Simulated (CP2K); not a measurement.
The system is SiRu.

```
CELL_PARAMETERS angstrom
2.91612 0.00000 0.00000
0.00000 2.91612 0.00000
0.00000 0.00000 2.91612
ATOMIC_POSITIONS crystal
Ru 0.00000 0.00000 0.00000
Si 0.50000 0.50000 0.50000
```

The cell comes from a database or a generator and needn't be the stable form of this composition.

Base run:

| Item | Value |
| --- | --- |
| Program | CP2K 2026.2 |
| Functional | PBEsol |
| Potentials or basis | POTENTIAL_UZH Ru GTH-PBE-q16, Si GTH-PBE-q4; TZVP-MOLOPT-PBE-GTH basis |
| Density cutoff | 9184 eV |
| k mesh | 9 × 9 × 9 |
| Occupations | fermi-dirac, width 0.05 eV |
| Spin | no spin polarisation |

Its results: band gap on the k mesh none (metal or under the smearing width); pressure 2.0 GPa.

Question: The run is repeated on the same cell with these changes: functional from PBEsol to WC. What comes out?

Answer: Band gap on the k mesh none (metal or under the smearing width); pressure 3.4 GPa.

Caveats: the potentials were made for another functional, which shifts forces and pressure; the basis of atomic orbitals isn't converged, which shifts pressures, moduli and gaps.

Wall-clock times with 2 atoms in the input: WC single point, 42 s; PBEsol band structure, 45 s. They ran on one thread of Intel Xeon 6975P-C (Granite Rapids). The times give a sense of scale, and aren't a controlled comparison. The hosts were shared with other jobs, which can slow a run.
